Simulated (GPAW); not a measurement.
# Ta (Im-3m) in GPAW: notebook, part 2 of 2

GPAW 26.7.0.

## 3. Relaxation of cell and atoms, PBEsol+D3

run.py reads:

```python
from ase import Atoms
from ase.calculators.mixing import SumCalculator
from ase.filters import FrechetCellFilter
from ase.io import write
from ase.optimize import BFGS
from dftd3.ase import DFTD3
from gpaw import GPAW, PW, setup_paths

setup_paths.insert(0, '.')

atoms = Atoms(['Ta'],
              cell=[[-1.65128, 1.65128, 1.65128],
                    [1.65128, -1.65128, 1.65128],
                    [1.65128, 1.65128, -1.65128]],
              scaled_positions=[[0.0, 0.0, 0.0]],
              pbc=True)

calc = GPAW(mode=PW(600),
            xc='PBEsol',
            kpts={'size': (11, 11, 11), 'gamma': True},
            occupations={'name': 'fermi-dirac', 'width': 0.05},
            nbands=15,
            convergence={'density': 1e-05, 'forces': 0.0001},
            maxiter=150,
            txt='gpaw.txt')
atoms.calc = SumCalculator([calc, DFTD3(method='pbesol', damping='d3zero')])
opt = BFGS(FrechetCellFilter(atoms), trajectory='relax.traj', logfile='-')
done = opt.run(fmax=0.02, steps=60)
calc.write('gs.gpw')
write('result.traj', atoms)
print('Converged:', done)
print('Cell:', atoms.cell.cellpar().round(4))
print('Volume:', round(atoms.get_volume(), 4))
print(atoms.get_scaled_positions().round(5))
```

Potentials or basis: PAW data sets generated in the run's folder for this functional, pw.

Command:

```
$ gpaw-setup -f PBEsol Ta
$ OMP_NUM_THREADS=1 python run.py
```

The run converged. Its results:

| Quantity | Value |
| --- | --- |
| Free energy | -11.1022 eV |
| Relaxed volume | 17.19 Å³/atom |
| Relaxed cell | a = 2.816 Å, b = 2.816 Å, c = 2.816 Å, α = 109.47°, β = 109.47°, γ = 109.47° |
| Space group after relaxing (to 0.05 Å) | Im-3m (No. 229) |
| Energy gained by relaxing | 27.3 meV/atom |
| Ionic steps | 2 |
| Pressure after relaxing | -0.1 GPa |
| Band gap on the k mesh | none (metal or under the smearing width) |
| Dispersion energy per atom | -0.504 eV |

The path:
| step | energy change (eV) | largest force (eV/Å) | pressure (GPa) | volume (Å³) |
| --- | --- | --- | --- | --- |
| 1 | 0.0000 | 0.0000 | -9.73 | 18.01 |
| 2 | -0.0273 | 0.0000 | -0.10 | 17.19 |

Final structure:
```
Ta
1.0
    -1.62567    1.62567    1.62567
     1.62567   -1.62567    1.62567
     1.62567    1.62567   -1.62567
Ta
1
Direct
  0.00000 0.00000 0.00000
```

Levels at points of the mesh, in eV from the Fermi level:
| k point | band 2 | band 3 | band 4 | band 5 | band 6 | band 7 | band 8 | band 9 | band 10 | band 11 |
| --- | --- | --- | --- | --- | --- | --- | --- | --- | --- | --- |
| (0.00, 0.00, 0.00) | -32.88 | -32.88 | -32.88 | -8.04 | 0.73 | 0.73 | 0.73 | 4.13 | 4.13 | 15.10 |

Caveat: the real-space grid changes only in steps as the cell moves; pairwise dispersion overbinds metals, which lowers pressure and volume.

## 4. Relaxation of cell and atoms, PBEsol+D3(BJ)

Edit run.py of step 3 so:

```diff
@@ -25,3 +25,3 @@
             txt='gpaw.txt')
-atoms.calc = SumCalculator([calc, DFTD3(method='pbesol', damping='d3zero')])
+atoms.calc = SumCalculator([calc, DFTD3(method='pbesol', damping='d3bj')])
 opt = BFGS(FrechetCellFilter(atoms), trajectory='relax.traj', logfile='-')
```

Potentials or basis: PAW data sets generated in the run's folder for this functional, pw.

Command:

```
$ gpaw-setup -f PBEsol Ta
$ OMP_NUM_THREADS=1 python run.py
```

gpaw.txt:

```text
__  _  _
 | _ |_)|_||  |
 |__||  | ||/\| - 26.7.0

Input parameters:
  mode=PW(ecut=600.0),
  convergence={'density': 1e-05, 'forces': 0.0001},
  kpts=MonkhorstPack(size=(11, 11, 11), gamma=True),
  maxiter=150,
  nbands=15,
  occupations=Occupations(name='fermi-dirac', width=0.05),
  xc=XC(name='PBEsol')

Diagonalizing LCAO Hamiltonian
Converting LCAO to pw mode

       Ta

Atoms  # Å, Bohr magnetons
|   | symbol |        x |        y |        z |    initial magnetic moments |
|---|--------|----------|----------|----------|-----------------------------|
| 0 |     Ta | 0.000000 | 0.000000 | 0.000000 | ( 0.0000,  0.0000,  0.0000) |

Unit cell  # Å
| periodic |         x |         y |         z |  lengths |     angles |
|----------|-----------|-----------|-----------|----------|------------|
[... 482 lines left out ...]

Unit cell  # Å
| periodic |         x |         y |         z |  lengths |     angles |
|----------|-----------|-----------|-----------|----------|------------|
|      yes | -1.623118 |  1.623118 |  1.623118 | 2.811322 | 109.471221 |
|      yes |  1.623118 | -1.623118 |  1.623118 | 2.811322 | 109.471221 |
|      yes |  1.623118 |  1.623118 | -1.623118 | 2.811322 | 109.471221 |
[... 163 lines left out ...]
SCF iterations
|iter     | |      energy | eigst |  dens |force |
|---------|-|-------------|-------|-------|------|
|iter:   1| |  -10.591382 | -4.09 |       |      |
|iter:   2| |  -10.591379 | -7.37 | -3.41 |      |
|iter:   3| |  -10.591359c| -6.21 | -3.45 |      |
|iter:   4| |  -10.591358c| -7.81c| -4.34 |      |
|iter:   5| |  -10.591358c| -8.42c| -4.68 |      |
|iter:   6| |  -10.591358c| -9.91c| -5.95c|      |
|iter:   7| |  -10.591358c|-10.57c| -6.29c|-25.43c|

Converged in 7 steps
Energy contributions relative to reference atoms: (reference = -424046.140309)

Energy contributions:
  Kinetic:          11.550907
  Coulomb:         -11.119451
  Zero:             -0.269990
  External:          0.000000
  Xc:              -10.749747
  Entropy:          -0.006152
  Spinorbit:         0.000000
  ----------------------------
  Free energy:     -10.594435
  Extrapolated:    -10.591358
[... 23 lines left out ...]
No gap
No difference between direct/indirect transitions

Stress tensor  # eV/Ang^3
|         x |         y |         z |
|-----------|-----------|-----------|
| -0.044992 | -0.000000 |  0.000000 |
| -0.000000 | -0.044992 |  0.000000 |
|  0.000000 |  0.000000 | -0.044992 |

Forces  # eV/Ang
|       x |        y |        z |
|---------|----------|----------|
| 0.00000 | -0.00000 | -0.00000 |  # Ta   0

# Writing to gs.gpw (mode='')
```

stdout:

```text
Step          Energy          fmax
BFGS:    0      -11.325231        1.183008
BFGS:    1      -11.357328        0.020764
BFGS:    2      -11.357342        0.001418
Converged: True
Cell: [  2.8113   2.8113   2.8113 109.4712 109.4712 109.4712]
Volume: 17.1045
[[0. 0. 0.]]
```

Results:

- Free energy: -11.3604 eV
- Relaxed volume: 17.10 Å³/atom
- Relaxed cell: a = 2.811 Å, b = 2.811 Å, c = 2.811 Å, α = 109.47°, β = 109.47°, γ = 109.47°
- Space group after relaxing (to 0.05 Å): Im-3m (No. 229)
- Energy gained by relaxing: 32.1 meV/atom
- Ionic steps: 3
- Pressure after relaxing: 0.0 GPa
- Band gap on the k mesh: none (metal or under the smearing width)
- Dispersion energy per atom: -0.766 eV

Step by step:
```csv
step,energy change (eV),largest force (eV/Å),pressure (GPa),volume (Å³)
1,0.0000,0.0000,-10.52,18.01
2,-0.0321,0.0000,-0.19,17.12
3,-0.0321,0.0000,0.01,17.10
```

Final structure:
```
Ta
1.0
    -1.62312    1.62312    1.62312
     1.62312   -1.62312    1.62312
     1.62312    1.62312   -1.62312
Ta
1
Direct
  0.00000 0.00000 0.00000
```

Caveat: the real-space grid changes only in steps as the cell moves; pairwise dispersion overbinds metals, which lowers pressure and volume. The run has no spin-orbit coupling, so splittings on Ta are missing.

## 5. Relaxation of cell and atoms, PBEsol+D3(BJ)+ATM

Edit run.py of step 4 so:

```diff
@@ -25,3 +25,3 @@
             txt='gpaw.txt')
-atoms.calc = SumCalculator([calc, DFTD3(method='pbesol', damping='d3bj')])
+atoms.calc = SumCalculator([calc, DFTD3(damping='d3bj', params_tweaks=dict(method='pbesol', atm=True))])
 opt = BFGS(FrechetCellFilter(atoms), trajectory='relax.traj', logfile='-')
```

Command:

```
$ gpaw-setup -f PBEsol Ta
$ OMP_NUM_THREADS=1 python run.py
```

It converged, with:

```
Free energy                            : -11.2874 eV
Relaxed volume                         : 17.22 Å³/atom
Relaxed cell                           : a = 2.817 Å, b = 2.817 Å, c = 2.817 Å, α = 109.47°, β = 109.47°, γ = 109.47°
Space group after relaxing (to 0.05 Å) : Im-3m (No. 229)
Energy gained by relaxing              : 25.4 meV/atom
Ionic steps                            : 2
Pressure after relaxing                : -0.1 GPa
Band gap on the k mesh                 : none (metal or under the smearing width)
Dispersion energy per atom             : -0.689 eV
```

The path:
| step | energy change (eV) | largest force (eV/Å) | pressure (GPa) | volume (Å³) |
| --- | --- | --- | --- | --- |
| 1 | 0.0000 | 0.0000 | -9.36 | 18.01 |
| 2 | -0.0254 | 0.0000 | -0.12 | 17.22 |

Final structure:
```yaml
crystal:
  lattice:
    - [-1.62664, 1.62664, 1.62664]
    - [1.62664, -1.62664, 1.62664]
    - [1.62664, 1.62664, -1.62664]
  atoms:
    - { symbol: Ta, position: [0.00000, 0.00000, 0.00000] }
```

Levels at points of the mesh, in eV from the Fermi level:
```csv
k point,band 4,band 5,band 6,band 7,band 8,band 9
"(0.00, 0.00, 0.00)",-32.89,-8.03,0.73,0.73,0.73,4.12
```

Caveat: the real-space grid changes only in steps as the cell moves; pairwise dispersion overbinds metals, which lowers pressure and volume. The run has no spin-orbit coupling, so splittings on Ta are missing.

## 6. Relaxation of cell and atoms, PBEsol+D4

Edit run.py of step 5 so:

```diff
@@ -5,3 +5,3 @@
 from ase.optimize import BFGS
-from dftd3.ase import DFTD3
+from dftd4.ase import DFTD4
 from gpaw import GPAW, PW, setup_paths
@@ -25,3 +25,3 @@
             txt='gpaw.txt')
-atoms.calc = SumCalculator([calc, DFTD3(damping='d3bj', params_tweaks=dict(method='pbesol', atm=True))])
+atoms.calc = SumCalculator([calc, DFTD4(method='pbesol')])
 opt = BFGS(FrechetCellFilter(atoms), trajectory='relax.traj', logfile='-')
```

Potentials or basis: PAW data sets generated in the run's folder for this functional, pw.

Command:

```
$ gpaw-setup -f PBEsol Ta
$ OMP_NUM_THREADS=1 python run.py
```

Results (log left out):

```
Free energy                            : -10.7967 eV
Relaxed volume                         : 17.53 Å³/atom
Relaxed cell                           : a = 2.834 Å, b = 2.834 Å, c = 2.834 Å, α = 109.47°, β = 109.47°, γ = 109.47°
Space group after relaxing (to 0.05 Å) : Im-3m (No. 229)
Energy gained by relaxing              : 9.4 meV/atom
Ionic steps                            : 2
Pressure after relaxing                : -0.1 GPa
Band gap on the k mesh                 : none (metal or under the smearing width)
Dispersion energy per atom             : -0.191 eV
```

Step by step:
| step | energy change (eV) | largest force (eV/Å) | pressure (GPa) | volume (Å³) |
| --- | --- | --- | --- | --- |
| 1 | 0.0000 | 0.0000 | -5.61 | 18.01 |
| 2 | -0.0094 | 0.0000 | -0.13 | 17.53 |

Final structure:
```xyz
1
Lattice="-1.6365 1.6365 1.6365 1.6365 -1.6365 1.6365 1.6365 1.6365 -1.6365" Properties=species:S:1:pos:R:3 pbc="T T T"
Ta    0.0000    0.0000    0.0000
```

Levels at points of the mesh, in eV from the Fermi level:
```
           k point  band 2  band 3  band 4  band 5  band 6  band 7  band 8  band 9  band 10  band 11
(0.00, 0.00, 0.00)  -32.96  -32.96  -32.96   -7.97    0.73    0.73    0.73    4.06     4.06    15.01
```

Caveat: the real-space grid changes only in steps as the cell moves; pairwise dispersion overbinds metals, which lowers pressure and volume. The run has no spin-orbit coupling, so splittings on Ta are missing.

## 7. Overview

```tsv
level	gap on the mesh (eV)	pressure (GPa)	relaxed volume (Å³/atom)
PBEsol	none	-0.1	17.66
PBEsol+D3	none	-0.1	17.19
PBEsol+D3(BJ)	none	0.0	17.10
PBEsol+D3(BJ)+ATM	none	-0.1	17.22
PBEsol+D4	none	-0.1	17.53
```

Alike in all rows: task relaxation of cell and atoms; potentials or basis PAW data sets generated in the run's folder for this functional, pw; no spin polarisation; cell relaxed; k mesh 11 × 11 × 11; cutoff (eV) 600; smearing fermi-dirac 0.05 eV.

Caveats: the real-space grid changes only in steps as the cell moves; pairwise dispersion overbinds metals, which lowers pressure and volume (some runs).

Total energies depend on the potentials used, so only differences within one code and one set of settings carry meaning.
